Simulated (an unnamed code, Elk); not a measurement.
## Core levels of TiS$_{2}$

```yaml
crystal:
  lattice:
    - [3.41200, 0.00000, 0.00000]
    - [-1.70600, 2.95488, 0.00000]
    - [0.00000, 0.00000, 5.69500]
  atoms:
    - { symbol: Ti, position: [0.00000, 0.00000, 0.00000] }
    - { symbol: S, position: [0.33333, 0.66667, 0.25000] }
    - { symbol: S, position: [0.66667, 0.33333, 0.75000] }
```

Atom numbers follow the list: Ti1, S2, S3.

The cell is COD entry 1537865, as deposited and not checked against the literature; nothing was relaxed. It is an old determination, and later ones may differ.

All numbers below come from DFT, PBE, all-electron APW+lo, Dirac cores, scalar-relativistic bands in Elk 11.2.3 with local patches.

Settings: a Γ-centred 11×11×6 k mesh, Fermi–Dirac smearing of 0.0272 eV, R·Kmax = 8 on the mean sphere radius, lmax = 10, no spin polarisation; local orbitals for empty d or f shells were added to the species files; the unnamed code's LAPW agrees with Elk's plain run of this crystal in finding no gap (where the two part, Elk's levels and gaps are left out).

Levels are Kohn–Sham eigenvalues in eV below the Fermi level. Cores are solved by the Dirac equation on point nuclei, without Breit or QED terms; the bands are scalar-relativistic. These are initial-state values: measured binding energies are usually larger (except deep s levels of the heaviest atoms), while splittings and shifts carry over better.

Ti1 (sphere radius 2.20 bohr, 19.88 e inside): 1s 4863.2, 2s 532.23, 2p1/2 443.37, 2p3/2 437.60
S2 (sphere radius 2.02 bohr, 13.98 e inside): 1s 2399.0, 2s 205.12, 2p1/2 150.74, 2p3/2 149.48

What are the spin–orbit splittings of the core shells of Ti1?

2p 5.8 eV.

Shifts from these values (positive: deeper below the Fermi level) under changes of the run:

```tsv
change	Ti1 1s (eV)	Ti1 2p3/2 (eV)	S2 1s (eV)	S2 2p3/2 (eV)
volume scaled by 0.94	-0.28	-0.27	+0.03	+0.06
volume scaled by 0.98	-0.09	-0.08	+0.01	+0.02
volume scaled by 1.01	+0.04	+0.04	0.00	-0.01
volume scaled by 1.04	+0.16	+0.16	-0.01	-0.03
volume scaled by 0.96	-0.18	-0.17	+0.02	+0.04
volume scaled by 0.99	-0.04	-0.04	0.00	+0.01
volume scaled by 1.02	+0.08	+0.08	-0.01	-0.02
volume scaled by 1.06	+0.24	+0.23	-0.02	-0.04
```

Wall-clock times with 3 atoms in the input: unnamed code, 45 s, on one thread of Arm Neoverse V1 or Intel Xeon Platinum 8375C (Ice Lake), where recorded. The unnamed code was a development build.
